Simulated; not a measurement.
**Pressure against volume: Sr2NCl**

```cif
data_structure
_symmetry_space_group_name_H-M 'P 1'
_symmetry_Int_Tables_number 1
_cell_length_a 7.3188
_cell_length_b 7.3188
_cell_length_c 7.3188
_cell_angle_alpha 30.812
_cell_angle_beta 30.812
_cell_angle_gamma 30.812
_cell_volume 91.22
loop_
_atom_site_label
_atom_site_type_symbol
_atom_site_fract_x
_atom_site_fract_y
_atom_site_fract_z
_atom_site_occupancy
Sr1 Sr 0.23080 0.23080 0.23080 1
Sr2 Sr 0.76920 0.76920 0.76920 1
N1 N 0.50000 0.50000 0.50000 1
Cl1 Cl 0.00000 0.00000 0.00000 1
```

The runs use the primitive cell with vectors (1.944, 1.123, 6.966), (-1.944, 1.123, 6.966), (0.000, -2.245, 6.966) Å, to which the k mesh refers.

The conventional cell has a = 3.889 Å, b = 3.889 Å, c = 20.898 Å, α = 90.00°, β = 90.00°, γ = 120.00°. Around Sr (atom 1) lie 3 N at 2.61 Å. N (atom 3) is surrounded by 6 Sr at 2.61 Å. Around Cl (atom 4) lie 6 Sr at 3.10 Å.

The cell is COD entry 1528370, as deposited and not checked against the literature; nothing was relaxed.

Levels of theory: DFT, PBEsol, all-electron LAPW, scalar-relativistic; DFT, PBEsol, PAW with the program's default frozen-core files, scalar-relativistic.

For LAPW: a Γ-centred 9×9×9 k mesh, Fermi–Dirac smearing of 0.02 eV, basis error target 1 meV/atom, no spin polarisation. PAW takes a cutoff of 420 eV at this cell (files made with PBE, cores remade for this functional). The runs share mesh, smearing and spin set-up. Plane-wave (PAW) pressures include the program's estimate of the Pulay term.

The cell above is scaled evenly, with fractional coordinates and shape held.

| V/V(cell) | V (Å³/atom) | P, LAPW (GPa) | P, PAW (GPa) | gap on the k mesh, LAPW (eV) | free energy over the lowest listed, PAW (meV/atom) |
| --- | --- | --- | --- | --- | --- |
| 0.9400 | 21.437 | 2.58 | 2.57 | 1.75 | 6.8 |
| 0.9600 | 21.893 | 1.17 | 1.17 | 1.78 | 1.5 |
| 0.9800 | 22.349 | -0.08 | -0.09 | 1.81 | 0.0 |
| 0.9900 | 22.577 | -0.66 | -0.66 | 1.82 | 0.5 |
| 1.0000 | 22.805 | -1.21 | -1.21 | 1.83 | 1.9 |
| 1.0100 | 23.033 | -1.72 | -1.73 | 1.84 | 4.0 |
| 1.0200 | 23.261 | -2.21 | -2.22 | 1.85 | 6.8 |
| 1.0400 | 23.717 | -3.11 | -3.11 | 1.76 | 14.4 |
| 1.0600 | 24.174 | -3.91 | -3.92 | 1.67 | 24.4 |

(1) What do Birch–Murnaghan fits to the pressures give?

Answers

(1) LAPW: V0 = 22.32 Å³/atom, B0 = 59 GPa, B0′ = 4.5; PAW: V0 = 22.32 Å³/atom, B0 = 59 GPa, B0′ = 4.5.

Cost: 18 timed runs behind this (inputs of 4 atoms) took 5.1 s to 1.9 min of wall time each (median 34 s), on one thread of various Arm Neoverse and Intel Xeon processors. Launch command: `dft run input.yaml --threads 1 --pin off --max-ram 4096MiB --backend cpu --events-out ev --progress --plain --runs-dir out`. The hosts were shared with other jobs. The program was a development build.
